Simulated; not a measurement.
Runs of the program on ZrSiS. It takes space group P4/nmm (No. 129, tetragonal). Conventional cell: a = 3.544 Å, b = 3.544 Å, c = 8.055 Å, α = 90.00°, β = 90.00°, γ = 90.00°. Zr (site symmetry 4mm) is surrounded by 5 S at 2.65 to 2.82 Å and 4 Si at 2.82 Å. S (site symmetry 4mm) is surrounded by 5 Zr at 2.65 to 2.82 Å. Si (site symmetry -4m2) has 4 Si at 2.51 Å and 4 Zr at 2.82 Å as nearest neighbours.

```tsv
level	pressure (GPa)	relaxed volume (Å³/atom)
revPBE+D4	0.0	16.58
RPBE+D3(BJ)	0.0	(b)
PBEsol+D3(BJ)	0.0	(a)
RPBE+D4	0.0	16.54
revPBE+D3(BJ)	0.0	16.26
```

Alike in all rows: task relaxation of cell and atoms; potentials or basis built-in PAW; no spin polarisation; cell relaxed; k mesh 8 × 8 × 4; cutoff (eV) 420; smearing fermi-dirac 0.05 eV.

Problem. Estimate the missing entries.

Solution. (a) 16.06; (b) 14.39.

Caveats: the plane-wave basis is chosen anew once the cell has moved, so the energies of steps on either side of that aren't comparable; the PAW data sets come from PBE, with cores solved anew for the run's functional, which leaves a small shift of forces and pressure; the volume moved by -15 % from the deposited cell, more than functionals usually miss (some runs).

Wall time of the runs with 6 atoms in the input: RPBE+D3(BJ) cell relaxation, 16 s; PBEsol+D3(BJ) cell relaxation, 17 s; RPBE+D4 cell relaxation, 18 s; revPBE+D4 cell relaxation, 18 s; revPBE+D3(BJ) cell relaxation, 20 s. They ran on 2 threads of Intel Xeon Platinum 8488C (Sapphire Rapids). This isn't a like-for-like benchmark. The hosts were shared, and the program was a development build.
